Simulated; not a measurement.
# CaGaSiH, one cell by several methods

```yaml
crystal:
  lattice:
    - [4.09110, 0.00000, 0.00000]
    - [-2.04555, 3.54300, 0.00000]
    - [0.00000, 0.00000, 4.76280]
  atoms:
    - { symbol: Ca, position: [0.33333, 0.66667, 0.00000] }
    - { symbol: Ga, position: [0.00000, 0.00000, 0.55680] }
    - { symbol: Si, position: [0.66667, 0.33333, 0.43370] }
    - { symbol: H, position: [0.00000, 0.00000, 0.92500] }
```

Atom numbers follow the list: Ca1, Ga2, Si3, H4.

Conventional cell: a = 4.091 Å, b = 4.091 Å, c = 4.763 Å, α = 90.00°, β = 90.00°, γ = 120.00°. Ca (atom 1) has 3 H at 2.39 Å as nearest neighbours. Ga (atom 2) has 1 H at 1.75 Å as nearest neighbours. Si (atom 3) has 3 Ga at 2.43 Å as nearest neighbours. H (atom 4) is surrounded by 1 Ga at 1.75 Å.

The cell is COD entry 4124017, as deposited and not checked against the literature; nothing was relaxed.

Methods: DFT, PBEsol, PAW with the program's default frozen-core files, scalar-relativistic; DFT, PBEsol, all-electron PAW with datasets made for the crystal, scalar-relativistic; DFT, PBEsol, all-electron LAPW, scalar-relativistic.

For PAW: a Γ-centred 8×8×6 k mesh, Fermi–Dirac smearing of 0.02 eV, cutoff 420 eV, no spin polarisation; the PAW files were made with PBE, and the program remakes their frozen cores for this functional. The crystal-made all-electron datasets (AE datasets) take a cutoff of 360 eV at this cell. LAPW targets a basis error of 1 meV/atom. The runs share mesh, smearing and spin set-up. Plane-wave (PAW) pressures include the program's estimate of the Pulay term.

Stress and pressure are positive in compression.

Levels count from the top of the valence band.

```tsv
quantity	PAW	AE datasets	LAPW
pressure (GPa)	-2.30	-2.31	-2.31
stress xx (GPa)	-2.33	-2.34	-2.34
stress zz (GPa)	-2.24	-2.26	-2.26
force on Ca1, z (eV/Å)	-0.025	-0.024	-0.024
force on Ga2, z (eV/Å)	-0.022	-0.022	-0.021
force on Si3, z (eV/Å)	0.032	0.031	0.031
force on H4, z (eV/Å)	0.016	0.015	0.014
band gap (eV)	0.153	0.155	0.155
highest filled level at L (eV)	-2.268	-2.267	-2.267
lowest empty level at L (eV)	1.036	1.039	1.039
highest filled level at H (eV)	-2.009	-2.009	-2.009
lowest empty level at H (eV)	1.451	1.453	1.453
highest filled level at A (eV)	0.000	0.000	0.000
lowest empty level at A (eV)	1.333	1.335	1.335
largest principal field gradient Vzz at Ca1 (10²¹ V/m²)	1.45	1.45	–
largest principal field gradient Vzz at Ga2 (10²¹ V/m²)	6.12	6.13	–
largest principal field gradient Vzz at Si3 (10²¹ V/m²)	?	-1.97	–
largest principal field gradient Vzz at H4 (10²¹ V/m²)	0.31	0.30	–
```

(1) What belongs in the row "largest principal field gradient Vzz at Si3 (10²¹ V/m²)", column "PAW"?

Results:

(1) -1.91.

Time and hardware: 3 timed runs behind this (inputs of 4 atoms) needed 46 s to 1.7 min of wall time each, on one thread of Arm Neoverse V2. Launch command: `dft run input.yaml --threads 1 --pin off --max-ram 4096MiB --backend cpu --events-out ev --progress --plain --runs-dir out`. The hosts were shared, and the program was a development build.
